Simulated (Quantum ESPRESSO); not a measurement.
# Pb in Quantum ESPRESSO: the effect of target pressure

Pb:

```
Pb
1.0
     3.48000    0.00000    0.00000
    -1.74000    3.01377    0.00000
     0.00000    0.00000    5.59000
Pb
2
Direct
  0.66667 0.33333 0.75000
  0.33333 0.66667 0.25000
```

This isn't the form of Pb at room conditions, which is fcc.

Alike in all runs:

```yaml
Program: Quantum ESPRESSO 7.5
Task: phonons
Functional: LDA
Potentials_or_basis: PseudoDojo 0.4.1 SR LDA standard
Cutoff: 762 eV
Density_cutoff: 3048 eV
k_mesh: 6 × 6 × 4
Occupations: cold, width 0.2 eV
Spin: no spin polarisation
```

Each run relaxes the cell or the atoms first.

```csv
target pressure,relaxed volume (Å³/atom),highest phonon frequency (cm⁻¹)
-3 GPa,31.18,70
0 GPa,29.09,92
3 GPa,27.63,106
8 GPa,?,?
15 GPa,23.84,125
```

**Question.** What does the run with target pressure 8 GPa give?

**Answer.** Relaxed volume 25.86 Å³/atom; highest phonon frequency 117 cm⁻¹.

Worked out: In Murnaghan's law V^(-B') rises as a straight line in P. The other rows fit best with B' = 3.8, V0 = 29.13 Å³/atom and B0 = 50 GPa, which gives 25.71 Å³/atom at 8 GPa, against the run's 25.86. A parabola through the other rows of the highest phonon frequency, of slope 2.02 cm⁻¹ per GPa there, gives 123 cm⁻¹, against the run's 117.

Caveats: the mesh is thin for the phonons of a metal; the cell is more than 3 GPa from zero pressure, which shifts response properties (some runs); the volume moved by over 15 % at a fixed basis, so the end points are rough (some runs).

Cost: 5 timed runs behind this (LDA phonon) needed 3.7 to 5.2 min of wall time each (median 4.1 min), on one thread of Intel Xeon Platinum 8559C (Emerald Rapids). The hosts were shared with other jobs.
